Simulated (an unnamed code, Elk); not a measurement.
Files that Elk wrote for Ge, in atomic units. Level of theory: DFT, PBE, all-electron APW+lo, Dirac cores, scalar-relativistic bands in Elk 11.2.3 with local patches.

```xyz
2
Lattice="-2.4959 2.6509 1.4369 2.4959 -2.6509 1.4369 2.4959 2.6509 -1.4369" Properties=species:S:1:pos:R:3 pbc="T T T"
Ge    2.4959    1.3254    1.2529
Ge    0.0000    1.3254    0.1841
```

The cell is the one relaxed in the Materials Project (mp-1061054), not relaxed further here; entries there can be hypothetical.

Numerical set-up: a Γ-centred 11×11×11 k mesh, Fermi–Dirac smearing of 0.0544 eV, R·Kmax = 8 on the mean sphere radius, lmax = 10, no spin polarisation; the unnamed code's LAPW agrees with Elk's plain run of this crystal in finding no gap (where the two part, Elk's levels and gaps are left out).

LINENGY.OUT

```
Species : 1 (Ge), atom : 1
 APW functions :
  l = 0, energy derivative = 0 :   0.1500000000    
  l = 1, energy derivative = 0 :   0.1500000000    
  l = 2, energy derivative = 0 :   0.1500000000    
  l = 3, energy derivative = 0 :   0.1500000000    
  l = 4, energy derivative = 0 :   0.1500000000    
  l = 5, energy derivative = 0 :   0.1500000000    
  l = 6, energy derivative = 0 :   0.1500000000    
  l = 7, energy derivative = 0 :   0.1500000000    
  l = 8, energy derivative = 0 :   0.1500000000    
  l = 9, energy derivative = 0 :   0.1500000000    
  l = 10, energy derivative = 0 :   0.1500000000    
 local-orbital functions :
  l.o. = 1, l = 0, energy derivative = 0 :   0.1500000000    
  l.o. = 1, l = 0, energy derivative = 1 :   0.1500000000    
  l.o. = 2, l = 1, energy derivative = 0 :   0.1500000000    
  l.o. = 2, l = 1, energy derivative = 1 :   0.1500000000    
  l.o. = 3, l = 2, energy derivative = 0 :   0.1500000000    
  l.o. = 3, l = 2, energy derivative = 1 :   0.1500000000    
  l.o. = 4, l = 2, energy derivative = 0 :   0.1500000000    
  l.o. = 4, l = 2, energy derivative = 0 :  -0.6403959827    
  l.o. = 5, l = 0, energy derivative = 0 :   0.1500000000    
  l.o. = 5, l = 0, energy derivative = 0 :   0.2847464105    
  l.o. = 6, l = 2, energy derivative = 0 :   0.1500000000    
  l.o. = 6, l = 2, energy derivative = 1 :   0.1500000000    
  l.o. = 6, l = 2, energy derivative = 2 :   0.1500000000    
Species : 1 (Ge), atom : 2
 APW functions :
  l = 0, energy derivative = 0 :   0.1500000000    
  l = 1, energy derivative = 0 :   0.1500000000    
  l = 2, energy derivative = 0 :   0.1500000000    
  l = 3, energy derivative = 0 :   0.1500000000    
  l = 4, energy derivative = 0 :   0.1500000000    
  l = 5, energy derivative = 0 :   0.1500000000    
  l = 6, energy derivative = 0 :   0.1500000000    
  l = 7, energy derivative = 0 :   0.1500000000    
  l = 8, energy derivative = 0 :   0.1500000000    
  l = 9, energy derivative = 0 :   0.1500000000    
  l = 10, energy derivative = 0 :   0.1500000000    
 local-orbital functions :
  l.o. = 1, l = 0, energy derivative = 0 :   0.1500000000    
  l.o. = 1, l = 0, energy derivative = 1 :   0.1500000000    
  l.o. = 2, l = 1, energy derivative = 0 :   0.1500000000    
  l.o. = 2, l = 1, energy derivative = 1 :   0.1500000000    
  l.o. = 3, l = 2, energy derivative = 0 :   0.1500000000    
  l.o. = 3, l = 2, energy derivative = 1 :   0.1500000000    
  l.o. = 4, l = 2, energy derivative = 0 :   0.1500000000    
  l.o. = 4, l = 2, energy derivative = 0 :  -0.6403959827    
  l.o. = 5, l = 0, energy derivative = 0 :   0.1500000000    
  l.o. = 5, l = 0, energy derivative = 0 :   0.2847464105    
  l.o. = 6, l = 2, energy derivative = 0 :   0.1500000000    
  l.o. = 6, l = 2, energy derivative = 1 :   0.1500000000    
  l.o. = 6, l = 2, energy derivative = 2 :   0.1500000000
```

EFG.OUT

```
(electric field gradient tensor is in Cartesian coordinates)
Species :    1 (Ge), atom :    1
 EFG tensor :
 -0.1218376755E-01 -0.9722859969E-16  0.2476211758E-16
 -0.9722859969E-16  0.3541294052     -0.5714246087E-17
  0.2476211758E-16 -0.5714246087E-17 -0.3419456377    
 trace :  -0.3441691376E-14
 eigenvalues :
 -0.3419456377     -0.1218376755E-01  0.3541294052    
Species :    1 (Ge), atom :    2
 EFG tensor :
 -0.1218376755E-01 -0.1159616405E-15  0.2567858115E-16
 -0.1159616405E-15  0.3541294052     -0.1624098348E-16
  0.2567858115E-16 -0.1624098348E-16 -0.3419456377    
 trace :   0.3941291737E-14
 eigenvalues :
 -0.3419456377     -0.1218376755E-01  0.3541294052
```

EVALCORE.OUT

```
Species :    1 (Ge), atom :    1
 n =  1, l =  0, k =  1 :   -402.2595955    
 n =  2, l =  0, k =  1 :   -49.95537690    
 n =  2, l =  1, k =  1 :   -44.38501039    
 n =  2, l =  1, k =  2 :   -43.21368798    
 n =  3, l =  0, k =  1 :   -5.753630972    
 n =  3, l =  1, k =  1 :   -3.917430196    
 n =  3, l =  1, k =  2 :   -3.760309390    
Species :    1 (Ge), atom :    2
 n =  1, l =  0, k =  1 :   -402.2595955    
 n =  2, l =  0, k =  1 :   -49.95537690    
 n =  2, l =  1, k =  1 :   -44.38501039    
 n =  2, l =  1, k =  2 :   -43.21368798    
 n =  3, l =  0, k =  1 :   -5.753630972    
 n =  3, l =  1, k =  1 :   -3.917430196    
 n =  3, l =  1, k =  2 :   -3.760309390
```

Problem. Convert the first atom's largest eigenvalue in EFG.OUT to Vzz in SI units.

Solution. Elk prints second derivatives of an electron's potential energy, so Vzz = −(0.3541) × 9.7174×10²¹ V/m² = -3.44×10²¹ V/m².

Problem. The reference level, the Fermi level, lies at 0.26307 Ha. How far below it, in eV, is the 3p1/2 level of the first atom?

Solution. 113.76 eV.

Wall-clock times with 2 atoms in the input: unnamed code, 3.3 min on one thread of Intel Xeon Platinum 8259CL (Skylake/Cascade Lake). The hosts were shared, so the times are rough. The unnamed code was a development build.
